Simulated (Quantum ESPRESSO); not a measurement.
## SrBi3 under changes of volume

One of the cells (32.239 Å³/atom); the others are scaled copies at fixed shape and fractional positions:

```
Bi Sr
1.0
     5.05222    0.00000    0.00000
     0.00000    5.05222    0.00000
     0.00000    0.00000    5.05222
Bi Sr
3 1
Direct
  0.00000 0.50000 0.50000
  0.50000 0.00000 0.50000
  0.50000 0.50000 0.00000
  0.00000 0.00000 0.00000
```

The cell is a database's computed one.

| Quantity | Value |
| --- | --- |
| Program | Quantum ESPRESSO 7.5 |
| Functional | PBE |
| Dispersion | D2 |
| Potentials or basis | PseudoDojo 0.4.1 SR PBE standard |
| Cutoff | 925 eV |
| Density cutoff | 3701 eV |
| k mesh | 5 × 5 × 5 |
| Occupations | fermi-dirac, width 0.05 eV |
| Spin | no spin polarisation |

| volume (Å³/atom) | energy over the lowest point (meV/atom) | pressure (GPa) |
| --- | --- | --- |
| 30.305 | 42.67 | 5.0 |
| 30.950 | 25.16 | 3.8 |
| 31.595 | ? | ? |
| 32.239 | 4.23 | 1.5 |
| 32.884 | 0.18 | 0.5 |
| 33.529 | 0.00 | -0.4 |
| 34.174 | 3.43 | -1.3 |

Task: What does the run at 31.595 Å³/atom give?

Result: Energy over the lowest point 12.46 meV/atom; pressure 2.6 GPa.

Worked out: A Birch-Murnaghan fit of order 3 (a polynomial in V^(-2/3)) to the other rows has its minimum at 33.23 Å³/atom with B0 = V·E''(V) = 48 GPa (rough, since the energies scatter). It gives 12.45 meV/atom at 31.595 Å³/atom, against the run's 12.46, and -dE/dV = 2.6 GPa, against 2.6.

Energies are extrapolated to zero smearing.

Caveats: pairwise dispersion overbinds metals, which lowers pressure and volume.

Timing: 7 timed runs behind this (PBE+D2 single point; inputs of 4 atoms) took 33 to 44 s of wall time each (median 43 s), on one thread of Arm Neoverse V2. Launch command: `OMP_NUM_THREADS=1 pw.x -in pw.in > pw.out`. The hosts were shared, so the times are rough.
